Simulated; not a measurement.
# How BN relaxes around defects on B sites

Host: BN (zinc blende type, F-43m), a cell from the COD. Each run holds one defect in a supercell and relaxes the ions at the host's lattice; DFT with the program (plane waves and PAW, scalar-relativistic, PBE). Charged cells have a uniform background.

Task: Which defects push their neighbours away, and which pull them in?

Result: 

| defect | cell charge | atoms in the cell | neighbours in the host (Å) | after relaxing (Å) | change (%) | gap on the mesh (eV) | absolute moment (μB) |
| --- | --- | --- | --- | --- | --- | --- | --- |
| vacancy | -2 | 53 | 4 N at 1.57 | 1.68 | +7.3 | none | 1.1 |
| vacancy | -1 | 53 | 4 N at 1.57 | 1.69 | +7.9 | none | 2.2 |
| Be for B | -1 | 54 | 4 N at 1.57 | 1.64 | +4.8 | 4.3 | run without spin |
| Mg for B | -1 | 54 | 4 N at 1.57 | 1.80 | +14.8 | 4.1 | run without spin |
| Si for B | +1 | 54 | 4 N at 1.57 | 1.68 | +7.4 | 4.3 | run without spin |
| Sc for B | 0 | 54 | 4 N at 1.57 | 1.86 | +18.6 | 4.3 | run without spin |
| Ti for B | +1 | 54 | 4 N at 1.57 | 1.80 | +14.8 | 3.0 | run without spin |
| Cu for B | -1 | 54 | 4 N at 1.57 | 1.80 | +14.8 | none | 1.0 |

The neighbours move outwards in every case. The widest shell is that of Sc for B (+18.6 %), the tightest that of Be for B (-1) (+4.8 %). Over the substituted atoms the rank correlation of the mean distance with the covalent radius of the new atom is 0.77; the charge of the cells differs too. For vacancy the cell charge alone (-2 or -1) moves the mean distance from 1.68 to 1.69 Å.

The perfect cells hold 54 atoms, so the defects feel their images. No gap above 0.1 eV remains in the cells of vacancy (-2), vacancy (-1) and Cu for B (-1), so the state there may be spread over the cell or only partly filled; the count of electrons, a small gap of the host in PBE or the small cell can cause that. The calculated pressure of the neutral cells reaches 20 GPa. The atoms started on their sites, so minima off the site may be missed. Runs in which the defect rebuilt its surroundings (a neighbour moved by more than 0.75 Å, or the shell split) are left out, so the table shows the tamer cases.

Timing: 8 timed runs behind this (inputs of 53 to 54 atoms) took 32 s to 5.5 min of wall time each (median 2.6 min), on 1 to 4 threads of various Arm Neoverse and Intel Xeon processors. Launch command of the longest: `dft run input.yaml --threads 1 --pin off --max-ram 3072MiB --backend cpu --events-out ev --progress --plain --runs-dir out`. The machines were shared with other jobs. The program was a development build.
